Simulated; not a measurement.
K2S under changes of volume

One of the cells (33.959 Å³/atom); the others are scaled copies at fixed shape and fractional positions:

```
K S
1.0
     0.00000    3.70694    3.70694
     3.70694    0.00000    3.70694
     3.70694    3.70694    0.00000
K S
2 1
Direct
  0.25000 0.25000 0.25000
  0.75000 0.75000 0.75000
  0.00000 0.00000 0.00000
```

The cell is a database's computed one.

```yaml
Program: an electronic-structure code
Functional: r2SCAN
Potentials_or_basis: built-in PAW
Cutoff: "500 eV (not typed: the program's choice for these potentials)"
k_mesh: 6 × 6 × 6
Occupations: fermi-dirac, width 0.05 eV
Spin: no spin polarisation
```

```tsv
volume (Å³/atom)	energy over the lowest point (meV/atom)	pressure (GPa)	gap on the mesh (eV)
31.921	7.71	1.4	2.90
32.601	3.12	0.8	2.85
33.280	?	?	?
33.959	0.00	-0.1	2.75
34.638	1.07	-0.4	2.70
35.317	3.66	-0.8	2.65
35.997	7.61	-1.1	2.60
```

Task: What does the run at 33.280 Å³/atom give?

Result: Energy over the lowest point 0.61 meV/atom; pressure 0.4 GPa; gap on the mesh 2.80 eV.

Worked out: A Birch-Murnaghan fit of order 3 (a polynomial in V^(-2/3)) to the other rows has its minimum at 33.86 Å³/atom with B0 = V·E''(V) = 20 GPa and B' = 4.3. It gives 0.62 meV/atom at 33.280 Å³/atom, against the run's 0.61, and -dE/dV = 0.4 GPa, against 0.4. A straight line through the other rows of the gap, of slope -2.49 eV per unit of ln V, gives 2.80 eV, against the run's 2.80.

Energies are extrapolated to zero smearing.

Caveats: the PAW data sets come from PBE, with cores solved anew for the run's functional, which leaves a small shift of forces and pressure.

A mesh can miss the band edges.

Run times: 7 timed runs behind this (r2SCAN single point; inputs of 3 atoms) took 2.1 to 2.5 s of wall time each (median 2.2 s), on 2 threads of Arm Neoverse V2. Launch command: `dft run input.yaml --threads 2 --pin off --max-ram 5632MiB --backend cpu --events-out ev --progress --plain --runs-dir out`. The hosts were shared, and the program was a development build.
